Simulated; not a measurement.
# Two runs on SnSb

The cell is COD entry 9013158, as deposited and not checked against the literature; nothing was relaxed. It is an old determination, and later ones may differ.

First run: DFT, r2SCAN, PAW with the program's default frozen-core files, scalar-relativistic.

Command: `dft run input.yaml --threads 1 --pin off --max-ram 2048MiB --backend cpu --events-out ev --progress --plain --runs-dir out` The run took 44 s on 1 thread of Arm Neoverse V1, with other jobs on the host, peak memory 0.64 GiB.

```yaml
crystal:
  lattice:
    - [2.153413929, 1.2432741116, 3.5737475825]
    - [-2.153413929, 1.2432741116, 3.5737475825]
    - [0.0, -2.4865482231, 3.5737475825]
  atoms:
    - { symbol: Sn, position: [0.0, 0.0, 0.0] }
    - { symbol: Sb, position: [0.5, 0.5, 0.5] }
kpoints:
  mp_grid: { grid: [12, 12, 12] }
  band_path:
    path:
      - [0.0, 0.0, 0.0]
      - [0.5, 0.5, 0.5]
      - [0.7526479674, 0.2473520326, 0.5]
      - [0.5, -0.2473520326, 0.2473520326]
      - [0.5, 0.0, 0.0]
      - [0.0, 0.0, 0.0]
      - [0.3736760163, -0.3736760163, 0.0]
      - [0.6263239837, 0.0, 0.3736760163]
      - [0.5, 0.0, 0.5]
    npoints: 5
scf:
  occupations: { method: fermi_dirac, width: 0.05 }
hamiltonian:
  xc: r2scan
  pseudopotentials: { kind: paw }
output:
  forces: true
  stress: true
  eigenvalues: true
  efg: { contact_densities: true }
  write_density: true
  write_potential: true
  elf: true
  volumetric_format: npy
```

Result: converged; pressure 0.36 GPa; 6 SCF iterations.

No spin–orbit coupling, which matters for the heavy atoms here.

The input is then changed:

```diff
@@ -22,5 +22,5 @@
     npoints: 5
 scf:
-  occupations: { method: fermi_dirac, width: 0.05 }
+  occupations: { method: cold, width: 0.01 }
 hamiltonian:
   xc: r2scan
@@ -31,7 +31,3 @@
   eigenvalues: true
   efg: { contact_densities: true }
-  write_density: true
-  write_potential: true
-  elf: true
-  volumetric_format: npy
```

Q: What does the second run give?

A: It converged; energy at zero smearing 0.0 meV/atom from the first run; pressure 0.33 GPa; 6 SCF iterations.
